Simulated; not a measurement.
# MoIr: properties of a relaxed candidate

The task, for MoIr: measure the bulk modulus from energies at several volumes.

Computed with an electronic-structure code (DFT PBE, scalar-relativistic, plane waves, PAW, unless a step's input says otherwise).

1 further run of the same task is left out (set aside as unsound or not needed).

## Step 1: The starting structure

Symmetry: Pmma, No. 51, orthorhombic system. The conventional cell has a = 4.456 Å, b = 2.773 Å, c = 4.843 Å, α = 90.00°, β = 90.00°, γ = 90.00°. Mo (site symmetry mm2) is surrounded by 8 Ir at 2.73 to 2.81 Å and 4 Mo at 2.77 Å. Ir (site symmetry mm2) has 8 Mo at 2.73 to 2.81 Å and 4 Ir at 2.77 to 2.80 Å as nearest neighbours.

Structure file:

```
Mo Ir
1.0
     4.45569    0.00000    0.00000
     0.00000    2.77326    0.00000
     0.00000    0.00000    4.84332
Mo Ir
2 2
Direct
  0.25000 0.00000 0.17050
  0.75000 0.00000 0.82950
  0.25000 0.50000 0.67543
  0.75000 0.50000 0.32457
```

At a tolerance of 0.05 Å it has space group Pmma (No. 51); it has 14.96 Å³/atom, an uncorrected energy of -0.33 eV/atom over the elements and, on its mesh, gap none (metal).

## Step 2: The cell scaled to 0.97 of its volume

File input.yaml:

```yaml
crystal:
  lattice:
    - [4.4106798337, 0.0, 0.0]
    - [0.0, 2.7452470199, 0.0]
    - [0.0, 0.0, 4.7943943435]
  atoms:
    - { symbol: Mo, position: [0.25, 0.0, 0.1705048092] }
    - { symbol: Mo, position: [0.75, 0.0, 0.8294951908] }
    - { symbol: Ir, position: [0.25, 0.5, 0.6754333976] }
    - { symbol: Ir, position: [0.75, 0.5, 0.3245666024] }
basis:
  ecutwfc: 420
kpoints:
  mp_grid: { grid: [10, 16, 10] }
hamiltonian:
  xc: pbe
scf:
  occupations: { method: gaussian, width: 0.1 }
output:
  forces: true
  stress: true
  eigenvalues: true
relax:
  adjacent_minimum: "off"
  f_tol: 0.01
  max_steps: 30
  cell: { stress_tol: 0.1, fix: [volume] }
```

Started as:

```console
$ dft run input.yaml --threads 1 --pin off --max-ram 2560MiB --backend cpu --events-out ev --progress --plain --runs-dir out
```

Log:

```text
Warning: RAYON_NUM_THREADS=1 ignored (pool sized by the plan → 1); use --threads N
Engine: dft, x86_64-unknown-linux-gnu
Pseudopotentials: kind: paw
Pseudopotential: Mo, paw, valence charge 14, recommended cutoff 420 eV (normal), Mo.paw
Pseudopotential: Ir, paw, valence charge 17, recommended cutoff 420 eV (normal), Ir.paw
Functional definition: PBE
  parameter kappa = 0.804
  parameter beta = 0.06672455060314922
  exchange = pbe_x(kappa = kappa, mu = beta*pi^2/3)
  correlation = pbe_c(beta = beta)
Crystal: 4 atoms, lattice volume = 58.052 Å³
Basis set: ecut = 420 eV, 1143 PW (Γ), exchange–correlation on 60×40×72 points (8 copies of the dense FFT grid, shifted against one another)
Bands: 38, of which v1, the nominal top of the filled ones, is band 31 counted from 1 (30 counted from 0)
Symmetry: 8 space group operations
Space group: Pmma (ITA 51), of the structure as read, at distance tolerance 3.9e-5 Å
k-points: 324 of 1600
Non-local potential: Mo, projectors of the file, l = 0: 3, l = 1: 2, l = 2: 2, l = 3: 1
Non-local potential: Ir, projectors of the file, l = 0: 3, l = 1: 2, l = 2: 2, l = 3: 1
PAW form: soft (Blöchl's): semilocal exchange-correlation on the pseudo side does not see the compensation charge
PAW one-centre angular grid: Mo, 590 points (default); XC on 64 Gauss nodes
PAW one-centre angular grid: Ir, 590 points (default); XC on 64 Gauss nodes
Initial density: superposition of atomic densities (neutral atoms: chi_scale 0, normalization atom), corrected by the library's trained network
Initial wavefunctions: pseudopotential atomic-orbital guess
Functional: x = pbe(κ = 0.804, μ = 0.2195149727645171), c = pbe(β = 0.06672455060314922)
SCF iter   1: F=—  HF=-33783.950120 eV  |F-HF|=—  |Δ(HF+E_count)|=         —  Δρ=8.96e-3  dr2=3.89e-2  ethr=1.77e-3  ⟨swp⟩=5.3  Hψ=41553  notcnv=0
preconditioner: auto → Kerker (q_TF=auto, 2.758 Å⁻¹)  [metal: Δε(μ)=0.005 eV  Ē_g=5.645 eV  σ=0.100 eV  W_gap=0.03  n_scr=20 (ndim 8)  ℏωp=26.7 eV  f_vac=0.000  D(μ)=2.38/eV (n_scr^D=20)]
SCF iter   2: F=—  HF=-33783.952885 eV  |F-HF|=—  |Δ(HF+E_count)|=   2.76e-3  Δρ=5.12e-3  dr2=1.29e-2  ethr=6.28e-5  ⟨swp⟩=1.4  Hψ=15251  notcnv=0
SCF iter   3: F=—  HF=-33783.953523 eV  |F-HF|=—  |Δ(HF+E_count)|=   6.38e-4  Δρ=4.67e-4  dr2=9.69e-5  ethr=2.07e-5  ⟨swp⟩=2.2  Hψ=14900  notcnv=0
SCF iter   4: F=—  HF=-33783.953494 eV  |F-HF|=—  |Δ(HF+E_count)|=   2.91e-5  Δρ=9.47e-5  dr2=7.46e-6  ethr=1.56e-7  ⟨swp⟩=2.2  Hψ=17752  notcnv=0
SCF iter   5: F=—  HF=-33783.953493 eV  |F-HF|=—  |Δ(HF+E_count)|=   4.97e-7  Δρ=3.07e-5  dr2=5.12e-7  ethr=1.20e-8  ⟨swp⟩=1.9  Hψ=14147  notcnv=0
SCF iter   6: F=-33783.953493 eV  HF=-33783.953493 eV  |F-HF|=8.25e-9  |Δ(HF+E_count)|=   1.38e-8  Δρ=5.27e-6  dr2=1.96e-8  ethr=1.61e-10  ⟨swp⟩=7.4  Hψ=44449  notcnv=0
SCF 1 converged in 6 iterations: F = -33783.953493 eV  dr2 = 1.96e-8
relax step   1: F+E_penalty+E_count = -33783.95349340 eV  Δ(F+E_penalty+E_count) = +0.000e0 eV  max|allowed force component| = 5.283e-2 eV/Å  Δτ_max = 0.0000 Å  P = +10.165 GPa  Ω = 58.052 Å³  fix = [volume]  reactions: volume +10.165 GPa  (6 SCF iters, dr2 threshold 1.00e-7 eV, accepted)
Initial density: handed on by an earlier stage of this run
Initial wavefunctions: those handed on with the density
iter 1 solved again at ethr=6.86e-7 eV; its pass at ethr=3.10e-3 eV (dr2=4.25e-4 eV) is discarded
SCF iter   1: F=—  HF=-33783.953343 eV  |F-HF|=—  |Δ(HF+E_count)|=         —  Δρ=8.31e-4  dr2=4.66e-4  ethr=6.86e-7  ⟨swp⟩=3.0  Hψ=48954  notcnv=0
preconditioner: auto → Kerker (q_TF=auto, 2.758 Å⁻¹)  [metal: Δε(μ)=0.004 eV  Ē_g=5.668 eV  σ=0.100 eV  W_gap=0.02  n_scr=20 (ndim 8)  ℏωp=26.7 eV  f_vac=0.000  D(μ)=2.36/eV (n_scr^D=20)]
SCF iter   2: F=—  HF=-33783.953285 eV  |F-HF|=—  |Δ(HF+E_count)|=   5.81e-5  Δρ=4.99e-4  dr2=1.89e-4  ethr=6.86e-7  ⟨swp⟩=1.0  Hψ=12312  notcnv=0
SCF iter   3: F=—  HF=-33783.953226 eV  |F-HF|=—  |Δ(HF+E_count)|=   5.89e-5  Δρ=6.35e-5  dr2=4.60e-6  ethr=3.05e-7  ⟨swp⟩=2.0  Hψ=16894  notcnv=0
iter 4 did not close the SCF: its close was put off for the readings that it lacked (scf_convergence_deferred on its scf_iter line)
SCF iter   4: F=-33783.953225 eV  HF=-33783.953225 eV  |F-HF|=3.38e-9  |Δ(HF+E_count)|=   1.22e-6  Δρ=1.90e-5  dr2=9.79e-8  ethr=7.41e-9  ⟨swp⟩=2.0  Hψ=17076  notcnv=0
iter 5 did not close the SCF: its close was put off for the readings that it lacked (scf_convergence_deferred on its scf_iter line)
SCF iter   5: F=-33783.953225 eV  HF=-33783.953225 eV  |F-HF|=1.15e-8  |Δ(HF+E_count)|=   1.52e-9  Δρ=4.07e-6  dr2=1.80e-8  ethr=1.58e-10  ⟨swp⟩=2.2  Hψ=19354  notcnv=0
SCF iter   6: F=-33783.953225 eV  HF=-33783.953225 eV  |F-HF|=2.76e-10  |Δ(HF+E_count)|=   3.58e-9  Δρ=8.57e-7  dr2=5.82e-10  ethr=2.90e-11  ⟨swp⟩=1.3  Hψ=31843  notcnv=0
SCF 2 converged in 6 iterations: F = -33783.953225 eV  dr2 = 5.82e-10
relax step   2: F+E_penalty+E_count = -33783.95322510 eV  Δ(F+E_penalty+E_count) = +2.683e-4 eV  max|allowed force component| = 7.577e-2 eV/Å  Δτ_max = 0.0069 Å  P = +10.071 GPa  Ω = 58.052 Å³  energy of the carried Pulay correction = -1.212e-17 eV  fix = [volume]  (6 SCF iters, dr2 threshold 2.88e-7 eV, rejected (line search))
iter 1 solved again at ethr=2.21e-7 eV; its pass at ethr=3.10e-3 eV (dr2=1.37e-4 eV) is discarded
SCF iter   1: F=—  HF=-33783.953780 eV  |F-HF|=—  |Δ(HF+E_count)|=         —  Δρ=5.16e-4  dr2=1.51e-4  ethr=2.21e-7  ⟨swp⟩=2.1  Hψ=46942  notcnv=0
preconditioner: auto → Kerker (q_TF=auto, 2.758 Å⁻¹)  [metal: Δε(μ)=0.003 eV  Ē_g=5.669 eV  σ=0.100 eV  W_gap=0.02  n_scr=20 (ndim 8)  ℏωp=26.7 eV  f_vac=0.000  D(μ)=2.36/eV (n_scr^D=20)]
SCF iter   2: F=—  HF=-33783.953761 eV  |F-HF|=—  |Δ(HF+E_count)|=   1.88e-5  Δρ=3.10e-4  dr2=6.07e-5  ethr=2.21e-7  ⟨swp⟩=1.0  Hψ=12312  notcnv=0
SCF iter   3: F=—  HF=-33783.953731 eV  |F-HF|=—  |Δ(HF+E_count)|=   3.05e-5  Δρ=3.76e-5  dr2=1.66e-6  ethr=9.79e-8  ⟨swp⟩=2.0  Hψ=16851  notcnv=0
SCF iter   4: F=—  HF=-33783.953729 eV  |F-HF|=—  |Δ(HF+E_count)|=   1.98e-6  Δρ=1.16e-5  dr2=4.18e-8  ethr=2.67e-9  ⟨swp⟩=2.0  Hψ=17059  notcnv=0
SCF iter   5: F=—  HF=-33783.953729 eV  |F-HF|=—  |Δ(HF+E_count)|=  7.93e-10  Δρ=2.52e-6  dr2=7.35e-9  ethr=6.74e-11  ⟨swp⟩=2.2  Hψ=18384  notcnv=0
SCF iter   6: F=—  HF=-33783.953729 eV  |F-HF|=—  |Δ(HF+E_count)|=   1.61e-9  Δρ=5.85e-7  dr2=2.52e-10  ethr=1.19e-11  ⟨swp⟩=2.0  Hψ=17159  notcnv=0
SCF iter   7: F=-33783.953729 eV  HF=-33783.953729 eV  |F-HF|=7.28e-12  |Δ(HF+E_count)|=  4.37e-11  Δρ=1.12e-7  dr2=6.18e-12  ethr=1.00e-12  ⟨swp⟩=4.0  Hψ=38621  notcnv=0
SCF 3 converged in 7 iterations: F = -33783.953729 eV  dr2 = 6.18e-12
relax step   3: F+E_penalty+E_count = -33783.95372856 eV  Δ(F+E_penalty+E_count) = -2.352e-4 eV  max|allowed force component| = 2.423e-3 eV/Å  Δτ_max = 0.0027 Å  P = +10.123 GPa  Ω = 58.052 Å³  energy of the carried Pulay correction = +1.204e-15 eV  fix = [volume]  reactions: volume +10.123 GPa  (7 SCF iters, accepted)
Initial wavefunctions: pseudopotential atomic-orbital guess (no wavefunctions were taken with the density)
iter 1 solved again at ethr=4.92e-8 eV; its pass at ethr=3.10e-3 eV (dr2=3.05e-5 eV) is discarded
SCF iter   1: F=—  HF=-33783.953745 eV  |F-HF|=—  |Δ(HF+E_count)|=         —  Δρ=1.02e-5  dr2=1.92e-9  ethr=4.92e-8  ⟨swp⟩=3.2  Hψ=70762  notcnv=0
eigensolver tolerance schedule: the retry pair's looser diagonalisation over-reported the residual by 15911.52 of it (diagonalisation noise at 0.34 of the residual, at the tolerance the schedule requests for it); recorded, not acted on — ethr = c·dr2/N_el stays at c = 1.0e-1
preconditioner: auto → Kerker (q_TF=auto, 2.758 Å⁻¹)  [metal: Δε(μ)=0.003 eV  Ē_g=5.669 eV  σ=0.100 eV  W_gap=0.01  n_scr=20 (ndim 8)  ℏωp=26.7 eV  f_vac=0.000  D(μ)=2.36/eV (n_scr^D=20)]
SCF iter   2: F=—  HF=-33783.953729 eV  |F-HF|=—  |Δ(HF+E_count)|=   1.63e-5  Δρ=5.19e-6  dr2=4.93e-10  ethr=3.09e-12  ⟨swp⟩=3.5  Hψ=30826  notcnv=0
iter 3 did not close the SCF: its close was put off for the readings that it lacked (scf_convergence_deferred on its scf_iter line)
SCF iter   3: F=-33783.953729 eV  HF=-33783.953729 eV  |F-HF|=4.29e-10  |Δ(HF+E_count)|=   2.47e-8  Δρ=7.06e-7  dr2=1.67e-11  ethr=1.00e-12  ⟨swp⟩=2.1  Hψ=19422  notcnv=0
iter 4 did not close the SCF: its close was put off for the readings that it lacked (scf_convergence_deferred on its scf_iter line)
SCF iter   4: F=-33783.953729 eV  HF=-33783.953729 eV  |F-HF|=1.46e-11  |Δ(HF+E_count)|=  4.51e-10  Δρ=1.06e-7  dr2=2.84e-12  ethr=1.00e-12  ⟨swp⟩=1.0  Hψ=12312  notcnv=0
iter 5 did not close the SCF: its close was put off for the readings that it lacked (scf_convergence_deferred on its scf_iter line)
SCF iter   5: F=-33783.953729 eV  HF=-33783.953729 eV  |F-HF|=1.46e-11  |Δ(HF+E_count)|=  1.46e-11  Δρ=1.64e-8  dr2=6.29e-14  ethr=1.00e-12  ⟨swp⟩=1.0  Hψ=12312  notcnv=0
iter 6 did not close the SCF: its close was put off for the readings that it lacked (scf_convergence_deferred on its scf_iter line)
SCF iter   6: F=-33783.953729 eV  HF=-33783.953729 eV  |F-HF|=7.28e-12  |Δ(HF+E_count)|=    0.00e0  Δρ=2.50e-9  dr2=2.08e-15  ethr=1.00e-12  ⟨swp⟩=1.0  Hψ=12312  notcnv=0
SCF iter   7: F=-33783.953729 eV  HF=-33783.953729 eV  |F-HF|=7.28e-12  |Δ(HF+E_count)|=    0.00e0  Δρ=7.19e-10  dr2=1.37e-16  ethr=1.00e-12  ⟨swp⟩=1.0  Hψ=25920  notcnv=0
SCF 4 converged in 7 iterations: F = -33783.953729 eV  dr2 = 1.37e-16
relax step   4: F+E_penalty+E_count = -33783.95372913 eV  Δ(F+E_penalty+E_count) = -5.634e-7 eV  max|allowed force component| = 2.425e-3 eV/Å  Δτ_max = 0.0000 Å  P = +10.123 GPa  Ω = 58.052 Å³  fix = [volume]  reactions: volume +10.123 GPa  stress off target by 1.30e-2 GPa on what of the cell is left free  SCF on the basis re-selected at this cell (its energy is not comparable with the rows above)  (7 SCF iters)
basis re-selected at this cell: Δ(F+E_penalty+E_count) = -5.634e-7 eV, ΔP = -0.000 GPa vs the last step (what re-selecting the basis moved, of the pressure what is left beyond the Pulay correction that the steps carried, after the strain that the cell walked since its last selection, with what the two solves' SCF thresholds leave and, on support functions, any second-order correction that the steps lacked; it is no measure of the basis error at this ecutwfc). This SCF's stress stands 1.30e-2 GPa from its target on what of the cell is left free (relax.cell.stress_tol is 1.00e-1 GPa) and its largest allowed force component is 2.43e-3 eV/Å (relax.f_tol is 1.00e-2 eV/Å): within both
SCF converged after 7 iterations
Free energy (F): -33783.953729 eV
Harris-Foulkes:  -33783.953729 eV  (|F-HF|=7.28e-12)
Internal energy: -33783.941905 eV  (E = F + TS)
E sigma→0 (E₀):  -33783.947817 eV
Entropy (-TS):   -0.011825 eV (-2.956 meV/atom)
Fermi energy:    23.605527 eV
--- Per-component energies (eV) ---
  E_band       = -256.171538
  E_kinetic    = 2131.844463
  E_local      = -3715.792595  (includes V_loc(G=0)·N_el)
  E_nonlocal   = 430.207604
  E_hartree    = 1355.525633
  E_xc         = -905.538899
  E_vxc        = -1061.790710  (∫ρ·V_xc dr)
  E_paw        = -24849.298928  (= ΣΔE_a)
  E_vpaw       = -751.691764  (= ΣTr[D̂ρ^β])
  E_aug_tail   = 0.000199  (compensation charges beyond the density's cutoff)
  E_ewald      = -8230.889382
  E_smearing   = -0.011825  (= −TS)
  E_closure    = 0.000000  (closes the sum)
  Σ components = -33783.953729   (vs F -33783.953729, Δ=0.00e0)
--- Forces (eV/Å), atoms counted from 1 ---
  atom   1  Mo    -0.00000000    -0.00000000     0.00242523
  atom   2  Mo     0.00000000     0.00000000    -0.00242523
  atom   3  Ir     0.00000000    -0.00000000    -0.00131675
  atom   4  Ir    -0.00000000     0.00000000     0.00131675
  max |Σ_I F_I| component: 0.00e0 eV/Å
--- Stress (GPa, compression-positive) ---
       10.119629      -0.000000      -0.000000
       -0.000000      10.113283      -0.000000
       -0.000000      -0.000000      10.136008
  P = ⅓ Tr σ = 10.1230 GPa (101.230 kbar)
--- Band table (eV; the first three rows and the last of 324) ---
  k-point 0: bands = ["-68.6150", "-68.5981", "-37.2905", "-37.1815", "-25.6181", "-25.5489", "-25.4404", "-25.4079", "-25.3363", "-25.3057", "-11.5989", "-11.5019", "-11.2312", "-11.0415", "-10.8854", "-10.8040", "14.6047", "16.8925", "17.3923", "17.9590", "17.9851", "20.8636", "21.0551", "21.2119", "21.2816", "21.8177", "21.9899", "22.2036", "22.4068", "22.4751", "22.7445", "23.3059", "24.5828", "25.8622", "26.3603", "26.5927", "27.0107", "27.2395"]
  k-point 1: bands = ["-68.6150", "-68.5981", "-37.2907", "-37.1816", "-25.6177", "-25.5479", "-25.4398", "-25.4083", "-25.3361", "-25.3058", "-11.5988", "-11.5031", "-11.2357", "-11.0418", "-10.8858", "-10.8040", "14.6976", "16.9489", "17.4354", "18.0003", "18.0296", "20.8642", "20.8912", "21.2829", "21.3900", "21.7950", "22.0500", "22.1181", "22.3508", "22.3621", "22.7305", "23.2209", "24.0754", "26.3726", "26.4438", "26.5253", "26.8448", "27.2453"]
  k-point 2: bands = ["-68.6150", "-68.5982", "-37.2910", "-37.1819", "-25.6168", "-25.5453", "-25.4382", "-25.4093", "-25.3358", "-25.3060", "-11.5986", "-11.5061", "-11.2476", "-11.0425", "-10.8868", "-10.8041", "14.9654", "17.0824", "17.5618", "18.0452", "18.2376", "20.5100", "20.9714", "21.4880", "21.4888", "21.6593", "21.8199", "22.1885", "22.2193", "22.2379", "22.6398", "22.9265", "23.5375", "26.0377", "26.4034", "26.4251", "26.5583", "27.2607"]
  k-point 323: bands = ["-68.5876", "-68.5876", "-37.1297", "-37.1297", "-25.6986", "-25.6986", "-25.5572", "-25.5572", "-25.3697", "-25.3697", "-11.7335", "-11.7335", "-11.4817", "-11.4817", "-11.0107", "-11.0107", "17.1966", "17.1966", "17.4501", "17.4501", "19.0632", "19.0632", "19.1539", "19.1539", "22.4859", "22.4859", "23.8714", "23.8714", "24.1814", "24.1814", "24.8676", "24.8676", "25.7017", "25.7017", "27.0414", "27.0414", "27.6181", "27.6181"]
--- Relaxed structure (3 steps of the walk, 2 accepted, 1 SCFs on fresh bases) ---
  F+E_penalty+E_count = -33783.95372913 eV   max|allowed force component| = 2.425e-3 eV/Å   (the final SCF, on the basis selected at the relaxed cell)
  cell:  # Å, volume = 58.0525 Å³
    - [4.413967132293684, 0.0, 0.0]
    - [0.0, 2.745221010651881, 0.0]
    - [0.0, 0.0, 4.790869112087426]
  atoms:
    - { symbol: Mo, position: [0.25, 0.0, 0.1703687839333186] }
    - { symbol: Mo, position: [0.75, 0.0, 0.8296312160666814] }
    - { symbol: Ir, position: [0.25, 0.5000000000000001, 0.6748755685432006] }
    - { symbol: Ir, position: [0.75, 0.5000000000000001, 0.32512443145679937] }
```

Wall time 5.3 min (1 thread of Intel Xeon at 2.50GHz (Skylake/Cascade Lake), shared host); peak memory 0.77 GiB.

Relaxation path:

```csv
step,E - E(step 1) (eV/cell),largest force component (eV/Å),pressure (GPa),volume (Å³)
1,0.0000,0.0528,10.16,58.05
2,0.0003,0.0758,10.07,58.05
3,-0.0002,0.0024,10.12,58.05
4,-0.0002,0.0024,10.12,58.05
```

Step 1 is the start. Step 4 repeats the geometry before it on a plane-wave basis chosen anew for that cell, so its energy need not be comparable with the rows above. Step 2 was tried and not accepted.

|  | before | after | change |
| --- | --- | --- | --- |
| a (Å) | 4.411 | 4.414 | +0.1 % |
| b (Å) | 2.745 | 2.745 | 0.0 % |
| c (Å) | 4.794 | 4.791 | -0.1 % |
| volume (Å³/atom) | 14.51 | 14.51 | 0.0 % |
| shortest distance (Å) | 2.701 | 2.703 | +0.1 % |
| space group (0.01 Å) | Pmma | Pmma | same |

Forces and stress were held to the start's 8 operations: a distortion of lower symmetry was not tested.

## Step 3: Changing settings: xc_grid 3

File input.yaml:

```yaml
crystal:
  lattice:
    - [4.4139671323, 0.0, 0.0]
    - [0.0, 2.7452210107, 0.0]
    - [0.0, 0.0, 4.7908691121]
  atoms:
    - { symbol: Mo, position: [0.25, 0.0, 0.1703687839] }
    - { symbol: Mo, position: [0.75, 0.0, 0.8296312161] }
    - { symbol: Ir, position: [0.25, 0.5, 0.6748755685] }
    - { symbol: Ir, position: [0.75, 0.5, 0.3251244315] }
basis:
  ecutwfc: 420
  xc_grid: 3
kpoints:
  mp_grid: { grid: [10, 16, 10] }
hamiltonian:
  xc: pbe
scf:
  occupations: { method: gaussian, width: 0.1 }
output:
  forces: true
  eigenvalues: true
  stress: true
```

Started as:

```console
$ dft run input.yaml --threads 1 --pin off --max-ram 2560MiB --backend cpu --events-out ev --progress --plain --runs-dir out
```

Log, cut to the lines that bear on the results:

```text
Warning: RAYON_NUM_THREADS=1 ignored (pool sized by the plan → 1); use --threads N
[...]
[... 4 set-up lines as earlier in the session ...]
[...]
Crystal: 4 atoms, lattice volume = 58.052 Å³
[...]
--- Forces (eV/Å), atoms counted from 1 ---
  atom   1  Mo     0.00000000     0.00000000     0.00238979
  atom   2  Mo     0.00000000     0.00000000    -0.00238979
  atom   3  Ir     0.00000000     0.00000000    -0.00123870
  atom   4  Ir     0.00000000     0.00000000     0.00123870
[...]
--- Stress (GPa, compression-positive) ---
       10.119562       0.000000       0.000000
        0.000000      10.113456       0.000000
        0.000000       0.000000      10.136045
  P = ⅓ Tr σ = 10.1230 GPa (101.230 kbar)
--- Band table (eV; the first three rows and the last of 324) ---
[...]
```

Wall time 68 s (1 thread of Intel Xeon at 2.50GHz (Skylake/Cascade Lake), shared host); peak memory 0.75 GiB.

```tsv
run	ending	energy change	pressure (GPa)	gap (eV)	force (eV/Å)	cycles	time
step 2	converged	0	10.1	0.00	0.00	-	5.3 min
variant	converged	0.0 meV/atom	10.1	0.00	0.00	6	68 s
```

Changing the numerical grids leaves the energy as it was (0.0 meV/atom).

(Continued in part 2 of 4.)
